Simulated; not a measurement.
## Ga2AsP: the effect of functional

The system is Ga2AsP.

```
As Ga P
1.0
     1.95192    1.12694    6.37419
    -1.95192    1.12694    6.37419
     0.00000   -2.25388    6.37419
As Ga P
1 2 1
Direct
  0.87507 0.87507 0.87507
  0.49751 0.49751 0.49751
  0.00244 0.00244 0.00244
  0.37498 0.37498 0.37498
```

The cell comes from a database or a generator and needn't be the stable form of this composition.

The cell isn't the ideal one: volume scaled by 0.98.

Alike in all runs:

```yaml
Program: an electronic-structure code
Task: single point
Potentials_or_basis: all-electron LAPW, scalar-relativistic
Cutoff: 304 eV (chosen from the basis error)
Basis_error_allowed: 0.002 eV/atom
k_mesh: 8 × 8 × 8
Occupations: fermi-dirac, width 0.05 eV
Spin: no spin polarisation
```

```csv
functional,gap on the mesh (eV),pressure (GPa),largest force (eV/Å)
LDA,0.94,-1.0,0.02
PBEsol,1.06,1.2,0.04
r2SCAN,?,?,?
```

Problem. What does the run with functional r2SCAN give?

Solution. gap on the mesh 1.57 eV; pressure 1.8 GPa; largest force 0.03 eV/Å.

A k mesh can miss the band edges.

Wall-clock times with 4 atoms in the input: PBEsol single point, 72 s; LDA single point, 72 s; r2SCAN single point, 73 s. They ran on 2 threads of Arm Neoverse V2. This isn't a like-for-like benchmark. The hosts were shared, and the program was a development build.
